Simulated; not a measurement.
# TaF3 (Pm-3m): reference runs

Aim: a first look at TaF3 with PBE, on the cell as given and on a disturbed one.

Program: an electronic-structure code. These are calculated values, not measurements. Logs are shortened: lines on timing, memory, paths and dates and some standing lists are left out, and cuts for length are marked.

### Step 1. The structure

The structure is cubic, space group Pm-3m (No. 221). Conventional cell: a = 3.901 Å, b = 3.901 Å, c = 3.901 Å, α = 90.00°, β = 90.00°, γ = 90.00°. Ta (site symmetry m-3m) has 6 F at 1.95 Å as nearest neighbours. Around F (site symmetry 4/mmm) lie 2 Ta at 1.95 Å.

### Step 2. Single point, PBE

input.yaml

```yaml
crystal:
  lattice:
    - [3.9012, 0.0, 0.0]
    - [0.0, 3.9012, 0.0]
    - [0.0, 0.0, 3.9012]
  atoms:
    - { symbol: Ta, position: [0.0, 0.0, 0.0] }
    - { symbol: F, position: [0.0, 0.0, 0.5] }
    - { symbol: F, position: [0.0, 0.5, 0.0] }
    - { symbol: F, position: [0.5, 0.0, 0.0] }
hamiltonian:
  xc: pbe
  pseudopotentials: { kind: paw }
kpoints:
  mp_grid: { grid: [7, 7, 7] }
scf:
  occupations: { method: fermi_dirac, width: 0.05 }
output:
  forces: true
  stress: true
  eigenvalues: true
```

Potentials or basis: built-in PAW.

Run with:

```bash
dft run input.yaml --threads 2 --pin off --max-ram 5120MiB --backend cpu --events-out ev --progress --plain --runs-dir out
```

The program printed:

```text
Warning: RAYON_NUM_THREADS=2 ignored (pool sized by the plan → 2); use --threads N
Engine: dft, aarch64-unknown-linux-gnu
Pseudopotentials: kind: paw
Pseudopotential: Ta, paw, valence charge 13, recommended cutoff 420 eV (normal), Ta.paw
Pseudopotential: F, paw, valence charge 7, recommended cutoff 420 eV (normal), F.paw
Functional definition: PBE
  parameter kappa = 0.804
  parameter beta = 0.06672455060314922
  exchange = pbe_x(kappa = kappa, mu = beta*pi^2/3)
  correlation = pbe_c(beta = beta)
Crystal: 4 atoms, lattice volume = 59.374 Å³
Basis set: ecut = 420 eV, 1189 PW (Γ), exchange–correlation on 54×54×54 points (8 copies of the dense FFT grid, shifted against one another)
Bands: 21, of which v1, the nominal top of the filled ones, is band 17 counted from 1 (16 counted from 0)
Symmetry: 48 space group operations
Space group: Pm-3m (ITA 221), of the structure as read, at distance tolerance 3.9e-5 Å
k-points: 20 of 343
Non-local potential: Ta, projectors of the file, l = 0: 3, l = 1: 2, l = 2: 2, l = 3: 1
Non-local potential: F, projectors of the file, l = 0: 2, l = 1: 2, l = 2: 1
PAW form: soft (Blöchl's): semilocal exchange-correlation on the pseudo side does not see the compensation charge
PAW one-centre angular grid: Ta, 590 points (default); XC on 64 Gauss nodes
PAW one-centre angular grid: F, 110 points (default); XC on 64 Gauss nodes
Initial density: superposition of atomic densities (neutral atoms: chi_scale 0, normalization atom), corrected by the library's trained network
Initial wavefunctions: pseudopotential atomic-orbital guess
Functional: x = pbe(κ = 0.804, μ = 0.2195149727645171), c = pbe(β = 0.06672455060314922)
SCF iter   1: F=—  HF=-12357.793359 eV  |F-HF|=—  |Δ(HF+E_count)|=         —  Δρ=2.77e-3  dr2=4.88e-3  ethr=1.77e-3  ⟨swp⟩=6.0  Hψ=2026  notcnv=0
preconditioner: auto → LDOS  [metal: Δε(μ)=0.029 eV  Ē_g=11.186 eV  σ=0.050 eV  W_gap=0.14  n_scr=18 (ndim 8)  ℏωp=21.6 eV  f_vac=0.260  D(μ)=4.33/eV (n_scr^D=56)  β→1.0]
SCF iter   2: F=—  HF=-12357.793708 eV  |F-HF|=—  |Δ(HF+E_count)|=   3.50e-4  Δρ=1.26e-3  dr2=1.28e-3  ethr=1.43e-5  ⟨swp⟩=2.0  Hψ=670  notcnv=0  defer=1
SCF iter   3: F=—  HF=-12357.793521 eV  |F-HF|=—  |Δ(HF+E_count)|=   1.87e-4  Δρ=9.59e-4  dr2=4.16e-4  ethr=3.75e-6  ⟨swp⟩=2.6  Hψ=744  notcnv=0  defer=1
SCF iter   4: F=—  HF=-12357.793430 eV  |F-HF|=—  |Δ(HF+E_count)|=   9.15e-5  Δρ=1.95e-4  dr2=1.56e-5  ethr=1.22e-6  ⟨swp⟩=2.1  Hψ=632  notcnv=0  defer=1
SCF iter   5: F=—  HF=-12357.791708 eV  |F-HF|=—  |Δ(HF+E_count)|=   1.72e-3  Δρ=5.64e-5  dr2=7.12e-7  ethr=4.59e-8  ⟨swp⟩=2.0  Hψ=779  notcnv=0  defer=1
SCF iter   6: F=-12357.791709 eV  HF=-12357.791709 eV  |F-HF|=7.31e-9  |Δ(HF+E_count)|=   4.25e-7  Δρ=7.68e-6  dr2=2.33e-8  ethr=2.94e-10  ⟨swp⟩=6.8  Hψ=1988  notcnv=0
SCF 1 converged in 6 iterations: F = -12357.791709 eV  dr2 = 2.33e-8
SCF converged after 6 iterations
Free energy (F): -12357.791709 eV
Harris-Foulkes:  -12357.791709 eV  (|F-HF|=7.31e-9)
Internal energy: -12357.758680 eV  (E = F + TS)
E sigma→0 (E₀):  -12357.775194 eV
Entropy (-TS):   -0.033029 eV (-8.257 meV/atom)
Fermi energy:    10.258219 eV
--- Per-component energies (eV) ---
  E_band       = -370.538624
  E_kinetic    = 998.525946
  E_local      = -3353.154607  (includes V_loc(G=0)·N_el)
  E_nonlocal   = 237.632836
  E_hartree    = 1285.999132
  E_xc         = -458.091787
  E_vxc        = -511.160470  (∫ρ·V_xc dr)
  E_paw        = -9001.253010  (= ΣΔE_a)
  E_vpaw       = -314.389860  (= ΣTr[D̂ρ^β])
  E_aug_tail   = 0.005990  (compensation charges beyond the density's cutoff)
  E_ewald      = -2067.423180
  E_smearing   = -0.033029  (= −TS)
  E_closure    = 0.000000  (closes the sum)
  Σ components = -12357.791709   (vs F -12357.791709, Δ=0.00e0)
--- Forces (eV/Å), atoms counted from 1 ---
  atom   1  Ta    -0.00000000     0.00000000     0.00000000
  atom   2  F      0.00000000     0.00000000     0.00000000
  atom   3  F      0.00000000     0.00000000     0.00000000
  atom   4  F      0.00000000    -0.00000000     0.00000000
  max |Σ_I F_I| component: 3.23e-29 eV/Å
--- Stress (GPa, compression-positive) ---
       25.708244       0.000000       0.000000
        0.000000      25.708244       0.000000
        0.000000       0.000000      25.708244
  P = ⅓ Tr σ = 25.7082 GPa (257.082 kbar)
--- Band table (eV; the first three rows and the last of 20) ---
  k-point 0: bands = ["-59.8726", "-26.7470", "-26.7470", "-26.7470", "-18.8512", "-18.5517", "-18.5517", "0.0680", "0.0680", "0.0680", "0.9805", "0.9805", "0.9805", "1.0329", "1.0329", "1.0329", "9.0255", "9.0255", "9.0255", "9.7543", "12.8994"]
  k-point 1: bands = ["-59.8723", "-26.8240", "-26.7458", "-26.7458", "-18.7942", "-18.5504", "-18.3799", "-0.3068", "0.0757", "0.0757", "0.7281", "0.8639", "0.8639", "0.9552", "1.0196", "1.0196", "9.0417", "9.3244", "9.3244", "10.0617", "12.9242"]
  k-point 2: bands = ["-59.8717", "-26.9878", "-26.7432", "-26.7432", "-18.7558", "-18.5476", "-17.8923", "-1.4027", "0.1021", "0.1021", "0.4438", "0.5841", "0.5841", "0.8971", "1.0210", "1.0210", "9.0785", "9.9978", "9.9978", "10.8472", "12.9776"]
  k-point 19: bands = ["-59.8683", "-27.0980", "-27.0975", "-27.0975", "-17.4643", "-17.4478", "-17.4478", "-2.2839", "-2.2839", "-2.2348", "-1.0580", "-1.0385", "-1.0385", "1.5860", "1.5860", "1.6035", "11.8477", "11.8923", "11.8923", "14.0536", "16.5960"]
```

It took 1 s on 2 threads of Arm Neoverse V1, shared host; peak memory 0.3 GiB.

What came out:

```
Free energy            : -12357.7917 eV
Pressure               : 25.7 GPa
Band gap on the k mesh : none (metal or under the smearing width)
```

Caveat: so large a pressure means that the cell lies far from this level's equilibrium, or that cutoff or potentials fall short; the pressure holds a Pulay correction of +0.6 GPa for the finite cutoff. The run has no spin-orbit coupling, so splittings on Ta are missing.

### Step 3. Single point, PBE (atoms moved at random, drawn with an rms of 0.05 Å)

input.yaml

```yaml
crystal:
  lattice:
    - [3.9012, 0.0, 0.0]
    - [0.0, 3.9012, 0.0]
    - [0.0, 0.0, 3.9012]
  atoms:
    - { symbol: Ta, position: [-0.0116, -0.007134, -0.001479] }
    - { symbol: F, position: [-0.001847, -0.010836, 0.506365] }
    - { symbol: F, position: [-0.003934, 0.506745, 0.009098] }
    - { symbol: F, position: [0.491415, -0.015171, 0.00771] }
hamiltonian:
  xc: pbe
  pseudopotentials: { kind: paw }
kpoints:
  mp_grid: { grid: [7, 7, 7] }
scf:
  occupations: { method: fermi_dirac, width: 0.05 }
output:
  forces: true
  stress: true
  eigenvalues: true
```

Potentials or basis: built-in PAW.

Run with:

```bash
dft run input.yaml --threads 2 --pin off --max-ram 5120MiB --backend cpu --events-out ev --progress --plain --runs-dir out
```

Wall time 12 s (2 threads of Arm Neoverse V1, shared host); peak memory 0.47 GiB.

The run converged. Its results:

| Quantity | Value |
| --- | --- |
| Free energy | -12357.7103 eV |
| Pressure | 26.2 GPa |
| Largest force | 2.273 eV/Å |
| Band gap on the k mesh | none (metal or under the smearing width) |

Forces in eV/Å, atoms in the order of the input:
```
Ta   0.589  1.788  1.274
F   -0.108  0.066 -1.065
F   -0.087 -1.963 -0.109
F   -0.394  0.109 -0.100
```

Stress tensor (GPa, compression positive):
```
25.79 -0.06 -0.20
-0.06 26.83 -0.14
-0.20 -0.14 26.09
```

Levels at points of the mesh, in eV from the Fermi level:
| k point | band 15 | band 16 | band 17 | band 18 | band 19 | band 20 |
| --- | --- | --- | --- | --- | --- | --- |
| (0.00, 0.00, 0.00) | -9.24 | -9.23 | -1.22 | -1.21 | -1.20 | -0.52 |

Caveat: the pressure holds a Pulay correction of +0.6 GPa for the finite cutoff.
